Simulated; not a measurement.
**NaHO: the band gap up the ladder of functionals**

One table from this session's results is given with a row withheld; the runs are named, their logs left out.

Program: an electronic-structure code. PAW datasets, plane waves. Computed at 0 K without zero-point motion; spin polarisation is off.

## Starting point

The cell was relaxed beforehand with r2SCAN+rVV10.

The symmetry is P2_1/m (No. 11, monoclinic); a = 3.327 Å, b = 3.469 Å, c = 5.141 Å, β = 101.3° in the conventional setting, 9.70 Å³ an atom. Na has 5 O at 2.31–2.50 Å and 3 H at 2.38–2.43 Å; H has 1 O at 0.96 Å; O has 1 H at 0.96 Å.

Structure file:

```cif
data_structure
_symmetry_space_group_name_H-M 'P2_1/m'
_symmetry_Int_Tables_number 11
_cell_length_a 3.3269
_cell_length_b 3.4691
_cell_length_c 5.1407
_cell_angle_alpha 90.000
_cell_angle_beta 101.283
_cell_angle_gamma 90.000
_cell_volume 58.18
loop_
_atom_site_label
_atom_site_type_symbol
_atom_site_symmetry_multiplicity
_atom_site_Wyckoff_symbol
_atom_site_fract_x
_atom_site_fract_y
_atom_site_fract_z
_atom_site_occupancy
Na1 Na 2 e 0.69197 0.75000 0.80112 1
H1 H 2 e 0.00709 0.75000 0.41313 1
O1 O 2 e 0.79144 0.75000 0.25801 1
```

The first run:

File input.yaml:

```yaml
crystal:
  lattice:
    - [3.3258214344, 0.0, 0.0843466583]
    - [0.0, 3.469105089, 0.0]
    - [-1.1332924798, 0.0, 5.0142121471]
  atoms:
    - { symbol: Na, position: [0.6919727343, 0.75, 0.8011225475] }
    - { symbol: Na, position: [0.3080272657, 0.25, 0.1988774525] }
    - { symbol: H, position: [1.0070899285, 0.75, 0.4131261188] }
    - { symbol: H, position: [-0.0070899285, 0.25, 0.5868738812] }
    - { symbol: O, position: [0.7914431453, 0.75, 0.2580141033] }
    - { symbol: O, position: [0.2085568547, 0.25, 0.7419858967] }
kpoints:
  mp_grid: { grid: [8, 8, 6] }
  band_path:
    path:
      - [0.0, 0.0, 0.0]
      - [3.26465655513e-34, 0.5, 9.413959129923e-18]
      - [-1.869200648852e-18, 0.5, 0.5]
      - [-1.869200648852e-18, 2.641647190881e-34, 0.5]
      - [0.0, 0.0, 0.0]
      - [-0.5, 3.956887196374e-18, 0.5]
      - [-0.5, 0.5, 0.5]
      - [3.26465655513e-34, 0.5, 9.413959129923e-18]
      - [-0.5, 0.5, 3.95926618598e-17]
      - [-0.5, 3.956887196374e-18, 1.744269530665e-17]
      - [0.0, 0.0, 0.0]
    npoints: 10
hamiltonian:
  xc: pbe
scf:
  occupations: { method: fermi_dirac, width: 0.02 }
  n_extra_bands: 5
output:
  forces: true
  stress: true
  eigenvalues: true
```

Command:

```sh
$ dft run input.yaml --threads 2 --pin off --max-ram 29491MiB --backend cpu --events-out ev --progress --plain --runs-dir out
```

Among the steps run: PBE bands along the symmetry lines; r2SCAN; HSE06 at the same geometry; Single point with PBE0; Single point with LDA; DDH-PBE0; Single point with Hartree-Fock.

One of the session's tables, all rows but one given; the rest of the session is left out.

| level | gap (eV) |
| --- | --- |
| PBE | 3.61 |
| r2SCAN | ? |
| HSE06 | 5.37 |
| PBE0 | 6.11 |
| LDA | 3.36 |
| DDH-PBE0 | 7.80 |
| Hartree-Fock | 14.20 |

**Question.** Estimate the row for r2SCAN.

As computed: gap (eV): 4.30. In the column «gap (eV)» it lies between PBE (3.61) and HSE06 (5.37).

Meshes: PBE 8×8×6, r2SCAN 8×8×6, HSE06 4×4×4, PBE0 4×4×4, LDA 8×8×6, DDH-PBE0 4×4×4, Hartree-Fock 4×4×4

PBE reaches 67 % of the HSE06 value, and r2SCAN 80 %. PBE0 lies 0.74 eV above HSE06, which differs from it by screening the long-range exchange.

To keep in mind: Warnings in the runs' records: stress scf threshold loose, stress exchange threshold loose.

Cost: 7 timed runs behind this (inputs of 6 atoms) took 3.7 to 38 s of wall time each (median 30 s), on 2 threads of AMD EPYC 7R13 (Zen 3), plus one NVIDIA H100 GPU for 4 of the runs. Of these: LDA single point, 3.7 s on 2 threads; PBE band structure, 3.8 s on 2 threads; r2SCAN single point, 8.8 s on 2 threads; HSE06 single point, 34 s on one NVIDIA H100 GPU, with 2 threads; PBE0 single point, 38 s on one NVIDIA H100 GPU, with 2 threads. The times give a sense of scale, and aren't a controlled comparison. The hosts were shared with other jobs. The program was a development build.
